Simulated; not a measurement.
The system is MgSi.

```
CELL_PARAMETERS angstrom
5.33040 -1.48281 0.00000
5.33040 1.48281 0.00000
-1.65271 0.00000 4.48063
ATOMIC_POSITIONS crystal
Si 0.34752 0.34752 0.15837
Si 0.65248 0.65248 0.84163
Mg 0.10579 0.10579 0.31405
Mg 0.89421 0.89421 0.68595
```

The cell comes from a database or a generator and needn't be the stable form of this composition.

| Quantity | Value |
| --- | --- |
| Program | unnamed code |
| Task | single point |
| Functional | PBEsol |
| Potentials or basis | built-in PAW |
| Cutoff | 420 eV (not typed: the program's choice for these potentials) |
| k mesh | 9 × 9 × 6 |
| Occupations | fermi-dirac, width 0.05 eV |
| Spin | no spin polarisation |

On this cell: pressure -1.0 GPa; largest force 0.178 eV/Å; band gap on the k mesh none (metal or under the smearing width).

The same run follows on a disturbed copy (atoms moved at random, drawn with an rms of 0.05 Å):

```
CELL_PARAMETERS angstrom
5.33040 -1.48281 0.00000
5.33040 1.48281 0.00000
-1.65271 0.00000 4.48063
ATOMIC_POSITIONS crystal
Si 0.35288 0.34704 0.16108
Si 0.66578 0.64254 0.85464
Mg 0.09876 0.11284 0.32227
Mg 0.90743 0.89538 0.68859
```

Q: What changes?

A: The energy (extrapolated to zero smearing) moves by +2.6 meV/atom; pressure -0.9 GPa; largest force 0.260 eV/Å; band gap on the k mesh none (metal or under the smearing width).

Forces on the atoms (eV/Å):
```
Si  -0.139 -0.001 -0.166
Si   0.245  0.067  0.059
Mg   0.108 -0.072  0.053
Mg  -0.214  0.005  0.053
```

Stress tensor (GPa, compression positive):
```
-2.80 -0.05 -0.41
-0.05  2.17  0.10
-0.41  0.10 -1.93
```

Caveats: the PAW data sets come from PBE, with cores solved anew for the run's functional, which leaves a small shift of forces and pressure.

Run times: of two timed runs behind this (PBEsol single point; inputs of 4 atoms), the shorter took 5.2 s of wall time and the longer 20 s, on one thread of Intel Xeon at 2.3 GHz. Launch command: `dft run input.yaml --threads 1 --pin off --max-ram 3584MiB --backend cpu --events-out ev --progress --plain --runs-dir out`. The hosts were shared, so the times are rough. The program was a development build.
